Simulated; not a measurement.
Write the native input for the program that does the following.

* Task: relaxation of cell and atoms
* Functional: PBEsol
* Potentials or basis: all-electron LAPW, scalar-relativistic
* Basis error allowed: 0.001 eV/atom
* k mesh: 11 × 11 × 6
* Occupations: fermi-dirac, width 0.05 eV
* Spin: no spin polarisation
* Target pressure: 5 GPa

Crystal: MoPt.

```
CELL_PARAMETERS angstrom
2.82147 0.00000 0.00000
-1.41074 2.44347 0.00000
0.00000 0.00000 4.52709
ATOMIC_POSITIONS crystal
Pt 0.33333 0.66667 0.50000
Mo 0.66667 0.33333 0.00000
```

The cell comes from a database or a generator and needn't be the stable form of this composition.

The input as run:

input.yaml

```yaml
crystal:
  lattice:
    - [2.8214747274, 0.0, 0.0]
    - [-1.4107373637, 2.44346879, 0.0]
    - [0.0, 0.0, 4.527088]
  atoms:
    - { symbol: Pt, position: [0.3333333333, 0.6666666667, 0.5] }
    - { symbol: Mo, position: [0.6666666667, 0.3333333333, 0.0] }
kpoints:
  mp_grid: { grid: [11, 11, 6] }
scf:
  occupations: { method: fermi_dirac, width: 0.05 }
hamiltonian:
  xc: pbesol
  pseudopotentials: { kind: all_electron, lapw: { basis_error: 0.001 } }
output:
  forces: true
  stress: true
relax:
  f_tol: 0.005
  max_steps: 60
  cell: { p_target: 5 }
```

Potentials or basis: all-electron LAPW, scalar-relativistic.

Run with:

```console
$ dft run input.yaml --threads 1 --pin off --max-ram 3072MiB --backend cpu --events-out ev --progress --plain --runs-dir out
```

Results of the run:

| Quantity | Value |
| --- | --- |
| Relaxed volume | 14.74 Å³/atom |
| Relaxed cell | a = 2.762 Å, b = 2.762 Å, c = 4.460 Å, α = 90.00°, β = 90.00°, γ = 120.00° |
| Space group after relaxing (to 0.05 Å) | P-6m2 (No. 187) |
| Energy change on relaxing (the enthalpy is what falls) | -18.5 meV/atom |
| Ionic steps | 6 |
| Pressure after relaxing | 5.0 GPa |

It took 4 min on 1 thread of Arm Neoverse V2 (shared host), peak memory 0.42 GiB.
